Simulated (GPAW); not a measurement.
# Fe (P6_3/mmc) in GPAW: further runs

Aim: see how the results for Fe move with the level of theory and the settings. Levels: PBEsol+D3, rSCAN. Tasks: relaxation of cell and atoms.

Program: GPAW 26.7.0. These are calculated values, not measurements. Logs are shortened: lines on timing, memory, paths and dates and some standing lists are left out, and cuts for length are marked. The log counts tension as positive stress, the text compression.

**1. The structure**

The structure is hexagonal, space group P6_3/mmc (No. 194). Conventional cell: a = 2.434 Å, b = 2.434 Å, c = 3.842 Å, α = 90.00°, β = 90.00°, γ = 120.00°. Around Fe (site symmetry -6m2) lie 12 Fe at 2.38 to 2.43 Å.

This isn't the form of Fe at room conditions, which is bcc.

**2. Relaxation of cell and atoms, PBEsol+D3, collinear spin, ferromagnetic start, target pressure -1 GPa, at which the enthalpy is minimised**

Contents of run.py:

```python
from ase.calculators.mixing import SumCalculator
from ase.filters import FrechetCellFilter
from ase.io import read, write
from ase.optimize import LBFGS
from ase.units import GPa
from dftd3.ase import DFTD3
from gpaw import GPAW, PW, setup_paths

setup_paths.insert(0, '.')

atoms = read('POSCAR')
atoms.set_initial_magnetic_moments([3.0, 3.0])

calc = GPAW(mode=PW(600),
            xc='PBEsol',
            kpts={'size': (9, 9, 5), 'gamma': True},
            occupations={'name': 'fermi-dirac', 'width': 0.05},
            nbands=19,
            convergence={'density': 1e-05, 'energy': 1e-05},
            maxiter=150,
            txt='gpaw.txt')
atoms.calc = SumCalculator([calc, DFTD3(method='pbesol', damping='d3zero')])
opt = LBFGS(FrechetCellFilter(atoms, scalar_pressure=-1 * GPa), trajectory='relax.traj', logfile='-')
done = opt.run(fmax=0.01, steps=100)
calc.write('gs.gpw')
write('result.traj', atoms)
print('Converged:', done)
print('Cell:', atoms.cell.cellpar().round(4))
print('Volume:', round(atoms.get_volume(), 4))
print(atoms.get_scaled_positions().round(5))
```

Contents of POSCAR:

```
Fe
1.0
    2.4341575853      0.0000000000      0.0000000000
   -1.2170787927      2.1080423057      0.0000000000
    0.0000000000      0.0000000000      3.8419344700
Fe
2
Direct
    0.6666666667      0.3333333333      0.7500000000
    0.3333333333      0.6666666667      0.2500000000
```

Potentials or basis: PAW data sets generated in the run's folder for this functional, pw.

The run is started by

```bash
> gpaw-setup -f PBEsol Fe
> OMP_NUM_THREADS=1 python run.py
```

gpaw.txt:

```text
__  _  _
 | _ |_)|_||  |
 |__||  | ||/\| - 26.7.0

Input parameters:
  mode=PW(ecut=600.0),
  convergence={'density': 1e-05, 'energy': 1e-05},
  kpts=MonkhorstPack(size=(9, 9, 5), gamma=True),
  maxiter=150,
  nbands=19,
  occupations=Occupations(name='fermi-dirac', width=0.05),
  xc=XC(name='PBEsol')

Diagonalizing LCAO Hamiltonian
Converting LCAO to pw mode

          Fe

        Fe

Atoms  # Å, Bohr magnetons
|   | symbol |         x |        y |        z |    initial magnetic moments |
|---|--------|-----------|----------|----------|-----------------------------|
| 0 |     Fe |  1.217079 | 0.702681 | 2.881451 | ( 0.0000,  0.0000,  3.0000) |
| 1 |     Fe | -0.000000 | 1.405362 | 0.960484 | ( 0.0000,  0.0000,  3.0000) |

Unit cell  # Å
| periodic |         x |        y |        z |  lengths |     angles |
|----------|-----------|----------|----------|----------|------------|
|      yes |  2.434158 | 0.000000 | 0.000000 | 2.434158 |  90.000000 |
|      yes | -1.217079 | 2.108042 | 0.000000 | 2.434158 |  90.000000 |
|      yes |  0.000000 | 0.000000 | 3.841934 | 3.841934 | 120.000000 |

Number of symmetries: 12
Symmetry operations  # r_c * U_cc + t_c -> r_c
|    | kind |            matrix            |
|----|------|------------------------------|
|  0 |  σ   |  1, 1, 0,  0,-1, 0,  0, 0, 1 |
|  1 |  S6  |  1, 1, 0, -1, 0, 0,  0, 0,-1 |
|  2 |  E   |  1, 0, 0,  0, 1, 0,  0, 0, 1 |
|  3 |  C2  |  1, 0, 0, -1,-1, 0,  0, 0,-1 |
|  4 |  C2  |  0, 1, 0,  1, 0, 0,  0, 0,-1 |
|  5 |  C3  |  0, 1, 0, -1,-1, 0,  0, 0, 1 |
|  6 |  S6  |  0,-1, 0,  1, 1, 0,  0, 0,-1 |
|  7 |  σ   |  0,-1, 0, -1, 0, 0,  0, 0, 1 |
|  8 |  σ   | -1, 0, 0,  1, 1, 0,  0, 0, 1 |
|  9 |  i   | -1, 0, 0,  0,-1, 0,  0, 0,-1 |
| 10 |  C3  | -1,-1, 0,  1, 0, 0,  0, 0, 1 |
| 11 |  C2  | -1,-1, 0,  0, 1, 0,  0, 0,-1 |

BZ-sampling:
  Number of BZ points: 405
  Number of IBZ points: 50

  Monkhorst-Pack size: [9, 9, 5]
  Monkhorst-Pack shift: [0, 0, 0]

K-points  # in reciprocal-cell coordinates
|     |                                coordinates |     weight |
|-----|--------------------------------------------|------------|
|   0 | (  0.00000000,   0.00000000,   0.00000000) | 0.00246914 |
|   1 | (  0.00000000,   0.00000000,   0.20000000) | 0.00493827 |
|   2 | (  0.00000000,   0.00000000,   0.40000000) | 0.00493827 |
|   3 | (  0.11111111,   0.00000000,  -0.40000000) | 0.01481481 |
|   4 | (  0.11111111,   0.00000000,  -0.20000000) | 0.01481481 |
|   5 | (  0.11111111,   0.00000000,   0.00000000) | 0.01481481 |
|   6 | (  0.11111111,   0.00000000,   0.20000000) | 0.01481481 |
|   7 | (  0.11111111,   0.00000000,   0.40000000) | 0.01481481 |
|   8 | (  0.22222222,  -0.11111111,   0.00000000) | 0.01481481 |
|   9 | (  0.22222222,  -0.11111111,   0.20000000) | 0.02962963 |
| ... |                                            |            |
|  49 | (  0.44444444,   0.44444444,   0.40000000) | 0.02962963 |

Plane wave coefficients: 687
Cutoff: 600.0 eV

Spin-components: 2 (collinear spins)
Bands:           19
Projectors:      12
Spin-degeneracy: 1
Datatype:        complex128

Parallelization:
  kpt:    1
  domain: 1
  band:   1

Density:
  Valence electrons: 16.0
  Components: 2
  Grid points: [14 14 24]
  Charge: 0.0  # |e|

Potential:
  Grid points: [14 14 24]

species:
  Fe:
    name:    Iron
    Z:       26.0
    valence: 8
    core:    18
    charge:  0.0  # [|e|]
    compensation charges:
      type: gauss
      rc: 0.33  # [Å]
      lmax: 2
    cutoffs:
      filter: 2.06  # [Å]
      core: 2.67  # [Å]
    projectors
[... 82 lines left out ...]
dipole moment: (-0.000012, -0.000021, -0.000038)  # |e|*Ang

Total magnetic moment: (0.000000, 0.000000, -0.000009)

Local magnetic moments
|        x |        y |         z |
|----------|----------|-----------|
| 0.000000 | 0.000000 | -0.000014 |  # Fe   0
| 0.000000 | 0.000000 | -0.000014 |  # Fe   1

Fermi level: 12.126
Eigenvalues  # (at kpt = [0.000, 0.000, 0.000])
| band index |      eig [eV] | occ [0-1] |      eig [eV] | occ [0-1] |
|------------|---------------|-----------|---------------|-----------|
|          0 |         2.803 |     1.000 |         2.803 |     1.000 |
|          1 |         6.885 |     1.000 |         6.885 |     1.000 |
|          2 |        10.313 |     1.000 |        10.313 |     1.000 |
|          3 |        10.313 |     1.000 |        10.313 |     1.000 |
|          4 |        10.474 |     1.000 |        10.474 |     1.000 |
|          5 |        10.813 |     1.000 |        10.813 |     1.000 |
[... 9 lines left out ...]
|         15 |        37.659 |     0.000 |        37.664 |     0.000 |
|         16 |        37.844 |     0.000 |        37.946 |     0.000 |
|        ... |               |           |               |           |
|         18 |        37.961 |     0.000 |        38.088 |     0.000 |

No gap
No difference between direct/indirect transitions

Stress tensor  # eV/Ang^3
|         x |         y |         z |
|-----------|-----------|-----------|
| -0.012659 | -0.000000 |  0.000000 |
| -0.000000 | -0.012659 |  0.000000 |
|  0.000000 |  0.000000 | -0.023996 |

Forces  # eV/Ang
|        x |       y |        z |
|----------|---------|----------|
| -0.00000 | 0.00000 | -0.00001 |  # Fe   0
|  0.00000 | 0.00000 |  0.00001 |  # Fe   1

Interpolating wave functions to new cell

          Fe

        Fe

Atoms  # Å, Bohr magnetons
|   | symbol |         x |        y |        z |    initial magnetic moments |
|---|--------|-----------|----------|----------|-----------------------------|
| 0 |     Fe |  1.215400 | 0.701711 | 2.880181 | ( 0.0000,  0.0000, -0.0000) |
| 1 |     Fe | -0.000000 | 1.403423 | 0.960061 | ( 0.0000,  0.0000, -0.0000) |

Unit cell  # Å
| periodic |         x |         y |         z |  lengths |     angles |
|----------|-----------|-----------|-----------|----------|------------|
|      yes |  2.430800 |  0.000000 |  0.000000 | 2.430800 |  90.000000 |
|      yes | -1.215400 |  2.105134 | -0.000000 | 2.430800 |  90.000000 |
|      yes |  0.000000 | -0.000000 |  3.840242 | 3.840242 | 120.000000 |

Number of symmetries: 12
Symmetry operations  # r_c * U_cc + t_c -> r_c
|    | kind |            matrix            |
|----|------|------------------------------|
|  0 |  σ   |  1, 1, 0,  0,-1, 0,  0, 0, 1 |
|  1 |  S6  |  1, 1, 0, -1, 0, 0,  0, 0,-1 |
|  2 |  E   |  1, 0, 0,  0, 1, 0,  0, 0, 1 |
|  3 |  C2  |  1, 0, 0, -1,-1, 0,  0, 0,-1 |
|  4 |  C2  |  0, 1, 0,  1, 0, 0,  0, 0,-1 |
|  5 |  C3  |  0, 1, 0, -1,-1, 0,  0, 0, 1 |
|  6 |  S6  |  0,-1, 0,  1, 1, 0,  0, 0,-1 |
|  7 |  σ   |  0,-1, 0, -1, 0, 0,  0, 0, 1 |
|  8 |  σ   | -1, 0, 0,  1, 1, 0,  0, 0, 1 |
|  9 |  i   | -1, 0, 0,  0,-1, 0,  0, 0,-1 |
| 10 |  C3  | -1,-1, 0,  1, 0, 0,  0, 0, 1 |
| 11 |  C2  | -1,-1, 0,  0, 1, 0,  0, 0,-1 |

BZ-sampling:
  Number of BZ points: 405
  Number of IBZ points: 50

  Monkhorst-Pack size: [9, 9, 5]
  Monkhorst-Pack shift: [0, 0, 0]

K-points  # in reciprocal-cell coordinates
|     |                                coordinates |     weight |
|-----|--------------------------------------------|------------|
|   0 | (  0.00000000,   0.00000000,   0.00000000) | 0.00246914 |
|   1 | (  0.00000000,   0.00000000,   0.20000000) | 0.00493827 |
|   2 | (  0.00000000,   0.00000000,   0.40000000) | 0.00493827 |
|   3 | (  0.11111111,   0.00000000,  -0.40000000) | 0.01481481 |
|   4 | (  0.11111111,   0.00000000,  -0.20000000) | 0.01481481 |
|   5 | (  0.11111111,   0.00000000,   0.00000000) | 0.01481481 |
|   6 | (  0.11111111,   0.00000000,   0.20000000) | 0.01481481 |
|   7 | (  0.11111111,   0.00000000,   0.40000000) | 0.01481481 |
|   8 | (  0.22222222,  -0.11111111,   0.00000000) | 0.01481481 |
|   9 | (  0.22222222,  -0.11111111,   0.20000000) | 0.02962963 |
| ... |                                            |            |
|  49 | (  0.44444444,   0.44444444,   0.40000000) | 0.02962963 |

Plane wave coefficients: 687
Cutoff: 600.0 eV

Spin-components: 2 (collinear spins)
Bands:           19
Projectors:      12
Spin-degeneracy: 1
Datatype:        complex128

Parallelization:
  kpt:    1
  domain: 1
  band:   1

Density:
  Valence electrons: 16.0
  Components: 2
  Grid points: [14 14 24]
  Charge: 0.0  # |e|

Potential:
  Grid points: [14 14 24]

species:
  Fe:
    name:    Iron
    Z:       26.0
    valence: 8
    core:    18
    charge:  0.0  # [|e|]
    compensation charges:
      type: gauss
      rc: 0.33  # [Å]
      lmax: 2
    cutoffs:
      filter: 2.06  # [Å]
      core: 2.67  # [Å]
    projectors
[... 733 lines left out ...]
Local magnetic moments
|        x |        y |        z |
|----------|----------|----------|
| 0.000000 | 0.000000 | 0.000000 |  # Fe   0
| 0.000000 | 0.000000 | 0.000000 |  # Fe   1

Fermi level: 12.254
Eigenvalues  # (at kpt = [0.000, 0.000, 0.000])
| band index |      eig [eV] | occ [0-1] |      eig [eV] | occ [0-1] |
|------------|---------------|-----------|---------------|-----------|
|          0 |         2.883 |     1.000 |         2.883 |     1.000 |
|          1 |         6.962 |     1.000 |         6.962 |     1.000 |
|          2 |        10.422 |     1.000 |        10.422 |     1.000 |
|          3 |        10.422 |     1.000 |        10.422 |     1.000 |
|          4 |        10.553 |     1.000 |        10.553 |     1.000 |
|          5 |        10.920 |     1.000 |        10.920 |     1.000 |
[... 9 lines left out ...]
|         15 |        37.810 |     0.000 |        37.810 |     0.000 |
|         16 |        37.954 |     0.000 |        37.954 |     0.000 |
|        ... |               |           |               |           |
|         18 |        38.174 |     0.000 |        38.186 |     0.000 |

No gap
No difference between direct/indirect transitions

Stress tensor  # eV/Ang^3
|         x |         y |         z |
|-----------|-----------|-----------|
| -0.032733 | -0.000000 |  0.000000 |
| -0.000000 | -0.032733 |  0.000000 |
|  0.000000 |  0.000000 | -0.030794 |

Forces  # eV/Ang
|        x |        y |        z |
|----------|----------|----------|
| -0.00000 |  0.00000 | -0.00001 |  # Fe   0
|  0.00000 | -0.00000 |  0.00001 |  # Fe   1

# Writing to gs.gpw (mode='')
```

It took 82 s on 1 thread of Arm Neoverse V2, shared host; peak memory 0.23 GiB.

Results:

```
Free energy                                            : -19.9970 eV
Relaxed volume                                         : 9.78 Å³/atom
Relaxed cell                                           : a = 2.425 Å, b = 2.425 Å, c = 3.843 Å, α = 90.00°, β = 90.00°, γ = 120.00°
Space group after relaxing (to 0.05 Å)                 : P6_3/mmc (No. 194)
Energy change on relaxing (the enthalpy is what falls) : -1.2 meV/atom
Ionic steps                                            : 5
Pressure after relaxing                                : -1.0 GPa
Band gap on the k mesh                                 : none (metal or under the smearing width)
Net moment                                             : 0.00 μB per cell
Dispersion energy per atom                             : -0.295 eV
```

Step by step:
| step | energy change (eV) | largest force (eV/Å) | pressure (GPa) | volume (Å³) |
| --- | --- | --- | --- | --- |
| 1 | 0.0000 | 0.0000 | -3.43 | 19.71 |
| 2 | -0.0012 | 0.0000 | -2.40 | 19.65 |
| 3 | -0.0023 | 0.0000 | -0.84 | 19.56 |
| 4 | -0.0023 | 0.0000 | -0.86 | 19.56 |
| 5 | -0.0023 | 0.0000 | -1.01 | 19.57 |

Final structure:
```
Fe
1.0
     2.42473    0.00000    0.00000
    -1.21236    2.09987    0.00000
     0.00000    0.00000    3.84290
Fe
2
Direct
  0.66667 0.33333 0.75000
  0.33333 0.66667 0.25000
```

Levels at points of the mesh, in eV from the Fermi level:
Spin up:
| k point | band 4 | band 5 | band 6 | band 7 | band 8 | band 9 | band 10 | band 11 | band 12 | band 13 |
| --- | --- | --- | --- | --- | --- | --- | --- | --- | --- | --- |
| (0.00, 0.00, 0.00) | -1.83 | -1.70 | -1.33 | -1.33 | -0.94 | -0.94 | 0.32 | 0.72 | 0.72 | 9.08 |
Spin down:
```csv
k point,band 4,band 5,band 6,band 7,band 8,band 9,band 10,band 11,band 12,band 13
"(0.00, 0.00, 0.00)",-1.83,-1.70,-1.33,-1.33,-0.94,-0.94,0.32,0.72,0.72,9.08
```

Caveat: each step starts from the last one's moments, so a moment once lost doesn't come back; the starting moments collapsed, and a magnetic state may lie lower; the real-space grid changes only in steps as the cell moves; pairwise dispersion overbinds metals, which lowers pressure and volume.

**3. Relaxation of cell and atoms, rSCAN, collinear spin, ferromagnetic start, target pressure 20 GPa, at which the enthalpy is minimised**

Contents of run.py:

```python
from ase.filters import FrechetCellFilter
from ase.io import write
from ase.optimize import BFGS
from ase.spacegroup import crystal
from ase.units import GPa
from gpaw import GPAW, PW

# Fe 2c
atoms = crystal(['Fe'],
                basis=[[0.6666666667, 0.3333333333, 0.75]],
                spacegroup=194, setting=1,  # P6_3/mmc
                cellpar=[2.43415759, 2.43415759, 3.84193447, 90.0, 90.0, 120.0],
                primitive_cell=True)
atoms.set_initial_magnetic_moments([3.0, 3.0])

calc = GPAW(mode=PW(600),
            xc='MGGA_X_RSCAN+MGGA_C_RSCAN',
            kpts={'size': (9, 9, 5), 'gamma': True},
            occupations={'name': 'fermi-dirac', 'width': 0.05},
            nbands=19,
            convergence={'density': 1e-06, 'energy': 1e-06, 'eigenstates': 1e-10},
            maxiter=150,
            txt='gpaw.txt')
atoms.calc = calc
opt = BFGS(FrechetCellFilter(atoms, scalar_pressure=20 * GPa), trajectory='relax.traj', logfile='-')
done = opt.run(fmax=0.05, steps=60)
calc.write('gs.gpw')
write('result.traj', atoms)
print('Converged:', done)
print('Cell:', atoms.cell.cellpar().round(4))
print('Volume:', round(atoms.get_volume(), 4))
print(atoms.get_scaled_positions().round(5))
```

Potentials or basis: GPAW PAW data sets (gpaw-data 1.2.1), pw.

The run is started by

```bash
> OMP_NUM_THREADS=1 python run.py
```

Wall time 15 min (1 thread of Arm Neoverse V1, shared host); peak memory 0.6 GiB.

The run converged. Its results:

```yaml
Free_energy: -40.4511 eV
Relaxed_volume: 11.00 Å³/atom
Relaxed_cell: a = 2.443 Å, b = 2.443 Å, c = 4.256 Å, α = 90.00°, β = 90.00°, γ = 120.00°
Space_group_after_relaxing_to_0.05_Å: P6_3/mmc (No. 194)
Energy_change_on_relaxing_the_enthalpy_is_what_falls: -330.1 meV/atom
Ionic_steps: 7
Pressure_after_relaxing: 19.9 GPa
Band_gap_on_the_k_mesh: none (metal or under the smearing width)
Net_moment: 5.17 μB per cell
Site_moments: Fe +2.66 μB
```

Stress tensor (GPa, compression positive):
```
20.04  0.00  0.00
 0.00 20.04  0.00
 0.00  0.00 19.72
```

Step by step:
```csv
step,energy change (eV),largest force (eV/Å),pressure (GPa),volume (Å³)
1,0.0000,0.0000,56.44,19.71
2,-0.3130,0.0000,38.08,20.68
3,-0.6197,0.0001,19.01,22.10
4,-0.6725,0.0001,15.54,22.37
5,-0.7081,0.0002,14.09,22.47
6,-0.6870,0.0002,17.02,22.24
7,-0.6603,0.0000,19.93,22.01
```

Final structure:
```
Fe
1.0
     2.44347    0.00000    0.00000
    -1.22173    2.11611    0.00000
     0.00000    0.00000    4.25636
Fe
2
Direct
  0.66667 0.33333 0.75000
  0.33333 0.66667 0.25000
```

Levels at points of the mesh, in eV from the Fermi level:
Spin up:
| k point | band 9 | band 10 | band 11 | band 12 | band 13 | band 14 |
| --- | --- | --- | --- | --- | --- | --- |
| (0.00, 0.00, 0.00) | -2.29 | -1.33 | -1.33 | -1.09 | 5.85 | 23.08 |
Spin down:
| k point | band 2 | band 3 | band 4 | band 5 | band 6 | band 7 | band 8 | band 9 |
| --- | --- | --- | --- | --- | --- | --- | --- | --- |
| (0.00, 0.00, 0.00) | -4.58 | -1.44 | -0.76 | 0.21 | 0.23 | 0.57 | 0.59 | 2.03 |

Caveat: each step starts from the last one's moments, so a moment once lost doesn't come back; the real-space grid changes only in steps as the cell moves; the PAW data sets were made with another functional, which shifts forces and pressure a little.
